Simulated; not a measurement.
Crystal: NbC (Niobocarbide).

```xyz
2
Lattice="0.0000 2.2346 2.2346 2.2346 0.0000 2.2346 2.2346 2.2346 0.0000" Properties=species:S:1:pos:R:3 pbc="T T T"
Nb    0.0000    0.0000    0.0000
C     2.2346    2.2346    2.2346
```

Base run:

| Property | Result |
| --- | --- |
| Program | unnamed code |
| Functional | PBEsol |
| Potentials or basis | all-electron LAPW, scalar-relativistic |
| Cutoff | 288 eV (chosen from the basis error) |
| Basis error allowed | 0.001 eV/atom |
| k mesh | 10 × 10 × 10 |
| Occupations | fermi-dirac, width 0.05 eV |
| Spin | no spin polarisation |

Its results: pressure -4.2 GPa.

The run is repeated on the same cell with these changes: functional from PBEsol to LDA. What comes out?

Pressure -9.0 GPa.

LDA binds more tightly than PBEsol, so the same cell stands under less pressure.

Of two timed runs behind this (inputs of 2 atoms), the shorter needed 7.8 s of wall time and the longer 8 s, on one thread of Arm Neoverse V2 or Intel Xeon Platinum 8488C (Sapphire Rapids). The hosts were shared, and the program was a development build.
